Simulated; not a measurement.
**InCu$_{2}$: how the free axis answers a strain**

InCu$_{2}$, P6_3/mmc, a = 4.414 Å, c = 5.287 Å. The structure is a COD entry; whether it is the stable form wasn't checked. The program: r2SCAN, PAW, 500 eV, Γ-centred 12×12×8 mesh on 6 atoms, Gaussian smearing 0.10 eV; no spin polarisation. Series: uniaxial strain along c, with a, b and atoms relaxed; x is the strain in per cent. y is the change of a in per cent of 4.414 Å.

```
x (%) y (%)
 -4.5      ?
 -3.0   0.38
 -1.5   0.19
  0.0   0.00
  1.5  -0.28
  3.0  -0.61
  4.5  -0.81
```

Question: Fit y = c1 x + c2 x² to the other rows, say what c1 measures, and predict the missing y.

Answer: Least squares on the rows shown. y = −0.1543 x − 0.007918 x². So −c1 = 0.154 is Poisson's ratio for this pair of axes. With a term in x³ added, the coefficient of x becomes -0.1807, 17 % more, which shows how far this figure hangs on the form. At x = -4.5 the fit asked for gives 0.53 %. The run gave 0.58 %, so the fit is 0.05 % too low, within twice the rms miss on the fitted rows (0.04 %).

Cost: 7 runs of about 34 core-minutes in all, on Oxide Virtual Turin-like Processor (Zen 5) (shared hosts).